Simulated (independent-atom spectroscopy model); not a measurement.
# X-ray fluorescence of HfSi₂

Material: HfSi₂, density 8.002 g/cm³ (from a cell in the Crystallography Open Database). Calculated with the Sherman equation for a thick sample under monochromatic light: primary fluorescence only, ideal detector. Only a fixed set of main lines is modelled (Kα, Kβ; from Sc Lℓ, Lη, Lα, Lβ1-4,6,15, Lγ1-3; from Gd Mα and Mβ, which are rough), and Siegbahn partners within 80 eV are merged at their weighted mean. Lines under 1 keV or 0.3 % are left out.

Conditions: 22.163 keV photons, incidence 90°, take-off 30° from the surface.

```tsv
energy (keV)	assignment	relative intensity	depth (μm)
1.645	Hf Mα1,2	2.8	0.59
1.699	Hf Mβ	0.46	0.31
6.960	Hf Lℓ	3.4	3.0
7.893	Hf Lα1,2	100.0	4.0
8.139	Hf Lη	1.8	4.2
8.905	Hf Lβ4	17.0	5.2
9.023	Hf Lβ6	1.5	5.3
9.023	Hf Lβ1	86.8	5.3
9.163	Hf Lβ3	23.3	5.5
9.346	Hf Lβ2,15	25.2	5.8
10.516	Hf Lγ1	10.4	3.5
10.866	Hf Lγ2,3	5.4	2.9
```

The depth is the 1/e sampling depth of each line in this geometry.

No peak is listed for Si: its lines are not excited, lie outside the range or fall under the cut.
